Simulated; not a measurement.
## Permittivity against band gap in insulators

Plane-wave DFT, PBE, scalar-relativistic PAW potentials, cutoff 420 eV, no spin-orbit coupling; no spin polarisation. Relaxed crystals; ε∞, Born charges and zone-centre modes by linear response, the static permittivity ε0 as ε∞ plus the sum over polar modes (harmonic, 0 K, means of the diagonal; stability checked at Γ only), gaps on the k mesh. A strong mode gives over 5 % of ε0 − ε∞. A star marks a structure that wasn't matched here to a measured phase, so it may never have been made and needn't be stable; unstarred phases aren't always the most stable ones.

```tsv
crystal	k mesh	gap (eV)	ε∞	largest Born charge (e)	lowest strong polar mode (cm⁻¹)
YOF (R-3m)	6×6×6	4.98	3.41	3.68	212
Al₂O₃ (R-3c)	6×6×6	5.85	3.27	2.99	373
Si₂N₂O (Cmc2_1)	6×6×6	4.91	3.38	3.34	353
Al₃GaN₄ (P-43m)*	6×6×6	3.30	4.93	2.57	511
SiO₂ (P3_121)	6×6×4	5.68	2.43	3.40	350
BN (F-43m)	12×12×12	4.46	4.61	1.91	1026
```

Problem. Order these by static permittivity, and say what decides it.

Solution. YOF (R-3m) 14.1, Al₂O₃ (R-3c) 11.0, Al₃GaN₄ (P-43m)* 9.1, BN (F-43m) 7.0, Si₂N₂O (Cmc2_1) 6.3, SiO₂ (P3_121) 4.6. The lattice part ε0 − ε∞ is a sum over polar modes of terms that go as (mode charge)²/(Mω² V), with M the moving mass and V the cell volume. Mω² is the mode's spring constant, so weak springs, large Born charges and dense packing raise it. It is largest in YOF (R-3m) (10.7), which also has the lowest strong polar mode.

Problem. How thick may each film be at an equivalent oxide thickness of 1 nm, and which holds back direct tunnelling best?

Solution. A film of permittivity κ = ε0 and thickness t has the capacitance of SiO₂ (κ = 3.9) of thickness t × 3.9/κ, so t = κ/3.9 nm: YOF (R-3m) 3.6 nm, Al₂O₃ (R-3c) 2.8 nm, Si₂N₂O (Cmc2_1) 1.6 nm, Al₃GaN₄ (P-43m)* 2.3 nm, SiO₂ (P3_121) 1.2 nm, BN (F-43m) 1.8 nm. The tunnelling current falls as exp(−2t√(2m*Φ)/ħ), so at fixed capacitance the exponent goes as κ√(m*Φ). Band offsets and tunnelling masses weren't computed; with a barrier in proportion to the gap and equal masses the measure is κ√E_g: YOF (R-3m) 31, Al₂O₃ (R-3c) 27, Al₃GaN₄ (P-43m)* 17, BN (F-43m) 15, Si₂N₂O (Cmc2_1) 14, SiO₂ (P3_121) 11. By it YOF (R-3m) leads, with the highest κ too. A real choice also needs offsets of over 1 eV to both bands of the channel, stability against it, and few traps; Kohn–Sham gaps are too small and ε∞ somewhat too large, and films are often amorphous or of another phase.

Cost: about 34 core-minutes for the runs cited, on AMD EPYC 9R45 (Zen 5), Intel Xeon 6975P-C (Granite Rapids), AMD EPYC (Zen 3) and other processors (shared hosts).